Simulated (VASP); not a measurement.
## InS in VASP: convergence with k mesh

InS:

```xyz
8
Lattice="4.4430 0.0000 0.0000 0.0000 10.6420 0.0000 0.0000 0.0000 3.9400" Properties=species:S:1:pos:R:3 pbc="T T T"
In    1.6661    6.6087    1.9700
In    2.7769    4.0333    1.9700
In    3.8876    9.3543    0.0000
In    0.5554    1.2877    0.0000
S     2.2437    9.0989    1.9700
S     2.1993    1.5431    1.9700
S     0.0222    6.8641    0.0000
S     4.4208    3.7779    0.0000
```

| Property | Result |
| --- | --- |
| Program | VASP 6.6.1 |
| Task | single point |
| Functional | LDA |
| Potentials or basis | VASP PAW LDA potentials, release 64 (In, S) |
| Cutoff | 500 eV |
| k mesh | 2 × 1 × 2 |
| Occupations | gaussian, width 0.02 eV |
| Spin | no spin polarisation |

These are the settings of the first run; the series varies k mesh, with any setting tied to it.

Hardware: 1 thread of AMD EPYC 7R13 Processor (Zen 3), with other jobs on the host.

```csv
k mesh,"energy less the tightest run, at zero smearing (meV/atom)",pressure (GPa),largest force (eV/Å),gap on the mesh (eV),SCF cycles,CPU time (s),peak memory (GiB)
2 × 1 × 2,44.03,-1.50,0.524,1.490,13,18,0.18
3 × 1 × 3,-35.04,-2.04,0.148,1.223,13,17,0.18
4 × 2 × 4,1.90,-2.23,0.392,1.070,13,63,0.22
5 × 2 × 5,1.90,-2.20,0.381,0.887,13,66,0.22
6 × 3 × 6,0.01,-2.20,0.346,0.656,13,130,0.26
7 × 3 × 8,0.01,-2.20,0.348,0.597,13,210,0.28
8 × 4 × 9,0.01,-2.20,0.349,0.620,13,310,0.39
10 × 4 × 11,0.00,-2.20,0.349,0.616,13,410,0.48
```

Against the tightest run, the energy stays within 1 meV/atom from 6 × 3 × 6 on; the pressure stays within 0.1 GPa from 4 × 2 × 4 on; the largest force stays within 0.005 eV/Å from 6 × 3 × 6 on; the gap on the mesh stays within 0.01 eV from 8 × 4 × 9 on. Meshes of other sizes hit other points, so gaps and Fermi surfaces needn't settle smoothly. The tightest run that finished is the yardstick and may itself not be fully converged.

Caveat, for the tightest run too: spin-orbit coupling is left out, which moves the levels of the heavy elements; an odd mesh through Γ misses points on the zone boundary, where band edges often lie; the cell's inner coordinates are idealised or old, which leaves forces on the atoms.
